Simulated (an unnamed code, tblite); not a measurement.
# Rb2GeF6 with GFN1-xTB from a Python script

These are simulated results from tblite 0.8.0, not measurements. The cell began as a measured structure and was relaxed with r2SCAN in plane waves (unnamed code). All runs are without spin polarisation.

It is trigonal, P-3m1 (No. 164); conventional cell a = 5.826 Å, c = 4.773 Å, 15.59 Å³ an atom. Around Rb lie 12 F at 2.95–3.09 Å; around Ge lie 6 F at 1.81 Å; around F lie 1 Ge at 1.81 Å and 4 Rb at 2.95–3.09 Å.

tblite solves periodic systems at the zone centre alone, so the script builds a cluster of 2×2×2 conventional cells (72 atoms), which folds in a coarse mesh of k points.

Input script:

```python
import json
from ase import Atoms
from ase.build import make_supercell
from ase.units import Bohr, GPa, Hartree
from tblite.interface import Calculator

atoms = Atoms(['Rb', 'Rb', 'Ge', 'F', 'F', 'F', 'F', 'F', 'F'],
              cell=[[5.82637407, 0.0, 0.0], [-2.91318704, 5.04578796, 0.0], [0.0, 0.0, 4.77306753]],
              scaled_positions=[[0.333333333, 0.666666667, 0.698788862], [0.666666667, 0.333333333, 0.301211138], [0.0, 0.0, 0.0], [0.148120223, 0.851879777, 0.213151822], [0.148120223, 0.296240445, 0.213151822], [0.703759555, 0.851879777, 0.213151822], [0.851879777, 0.148120223, 0.786848178], [0.296240445, 0.148120223, 0.786848178], [0.851879777, 0.703759555, 0.786848178]],
              pbc=True)
cluster = make_supercell(atoms, [[2, 0, 0], [0, 2, 0], [0, 0, 2]])
calc = Calculator('GFN1-xTB', cluster.numbers, cluster.positions / Bohr, lattice=cluster.cell[:] / Bohr, periodic=cluster.pbc)
calc.set('temperature', 0.02 / Hartree)
calc.set('max-iter', 150)
res = calc.singlepoint()
levels = res.get('orbital-energies') * Hartree
nv = round(res.get('orbital-occupations').sum() / 2)
cells = len(cluster) // len(atoms)
out = {'energy_per_cell': res.get('energy') * Hartree / cells, 'homo': levels[nv - 1], 'lumo': levels[nv],
       'stress': (-res.get('virial') * Hartree / cluster.get_volume() / GPa).tolist(), 'charges': res.get('charges')[:len(atoms)].tolist(), 'electrons': 2 * nv / cells}
json.dump(out, open('results.json', 'w'))
for key, value in out.items():
    print(key, value)
```

Command: `python run.py`.

The log:

```
------------------------------------------------------------
  cycle        total energy    energy error   density error
------------------------------------------------------------
      1     -251.6002812205  -2.5158254E+02   7.8678206E-01
      2      256.9689315547   5.0856921E+02   1.0290519E+00
      3      2258.436408446   2.0014675E+03   2.6208996E+00
      4      1162.450118905  -1.0959863E+03   1.7669809E+00
      5      9880.686881034   8.7182368E+03   3.4841898E+00
      6      6369.218975359  -3.5114679E+03   2.9384939E+00
      7      2921.223256850  -3.4479957E+03   2.1203860E+00
      8      1362.426235274  -1.5587970E+03   1.5913339E+00
      9      162.8153988046  -1.1996108E+03   9.4693601E-01
     10      392.4441616864   2.2962876E+02   1.0086347E+00
     11      421.1513809428   2.8707219E+01   1.0027813E+00
     12     -77.88429532736  -4.9903568E+02   5.5887715E-01
     13     -256.5701433783  -1.7868585E+02   2.4532630E-01
     14     -219.8931094177   3.6677034E+01   2.1599256E-01
     15     -232.7620873604  -1.2868978E+01   1.9036205E-01
     16     -252.6913472707  -1.9929260E+01   1.7599539E-01
     17     -260.7017419432  -8.0103947E+00   1.5235477E-01
     18     -267.8933198840  -7.1915779E+00   1.3916051E-01
     19     -264.0406515633   3.8526683E+00   1.6490288E-01
     20     -269.2965691758  -5.2559176E+00   8.3944898E-02
     21     -268.4361933609   8.6037581E-01   9.2559898E-02
     22     -268.3022917712   1.3390159E-01   8.8396627E-02
     23     -270.1229571275  -1.8206654E+00   6.1332623E-02
     24     -268.5190833028   1.6038738E+00   6.5159852E-02
     25     -270.1148342509  -1.5957509E+00   2.5485773E-02
     26     -269.7420087599   3.7282549E-01   2.5705375E-02
     27     -270.1266673170  -3.8465856E-01   2.0828470E-02
     28     -270.0253678826   1.0129943E-01   1.9844403E-02
     29     -270.0125540073   1.2813875E-02   1.8314024E-02
     30     -270.1832516640  -1.7069766E-01   8.9703183E-03
     31     -270.1585365352   2.4715129E-02   9.1040533E-03
     32     -270.1762899387  -1.7753404E-02   8.1196632E-03
     33     -270.1881467777  -1.1856839E-02   7.4204238E-03
     34     -270.2264652058  -3.8318428E-02   4.4972222E-03
     35     -270.2184568340   8.0083718E-03   4.9946629E-03
     36     -270.2401220976  -2.1665264E-02   2.3902262E-03
     37     -270.2453747944  -5.2526968E-03   2.5004980E-04
     38     -270.2452404266   1.3436778E-04   4.5094378E-04
     39     -270.2453787526  -1.3832598E-04   9.7887404E-05
     40     -270.2453847111  -5.9585715E-06   3.4317864E-05
     41     -270.2453856827  -9.7160557E-07   1.6668347E-05
------------------------------------------------------------

energy_per_cell -919.2189388896326
homo 46.09401894745401
lumo 51.61284356413398
stress [[-4.731437953469486, -0.018464118986961955, -0.00011899159476540897], [-0.01846411898696211, -4.752788329856067, -0.0036092377770736176], [-0.00011899159476511146, -0.0036092377770735344, -6.104275869522937]]
charges [0.6029206146354285, 0.6004535446229354, 1.0428973424345105, -0.3749494038032659, -0.3748182661977508, -0.3750035473548674, -0.37499879874482733, -0.37486641333881954, -0.37505418207310415]
electrons 48.0
```

The cycle table is in hartree for the whole cluster, and the lines after it are in eV (the energy for one cell). The printed stress is in GPa and positive in compression, and the pressure is its mean diagonal.

GFN1-xTB gives a gap of 5.52 eV. On the same cell, plane-wave PBE (unnamed code, 6×6×6 k points and the special points) gives a gap of 6.34 eV and r2SCAN a gap of 7.25 eV; on shared hosts these took about 16 and 33 core-seconds on the 9-atom cell. Semilocal gaps usually lie below measured ones. xTB was fitted to molecules, so gaps, charges and pressures of solids can be far off, and the gap also depends on the size of the cluster.

The same script was run on cells scaled at fixed shape and fractional coordinates:

```tsv
volume (Å³/atom)	energy (meV/atom)	pressure (GPa, positive in compression)	gap (eV)
13.72	-20.8	2.70	6.64
14.66	-21.8	-2.05	6.09
15.59	0.0	-5.20	5.52
16.53	36.9	-7.31	4.98
17.46	84.1	-8.74	4.48
```

A Birch-Murnaghan fit puts the minimum at 14.21 Å³/atom, 8.9 % below the given cell, with a bulk modulus of 70.4 GPa at fixed shape.

xTB was fitted mostly to molecules, and a small cluster samples few k points, so gaps, pressures and kinks along a curve can be far from a solid's.

The runs are scalar-relativistic, without spin-orbit coupling.
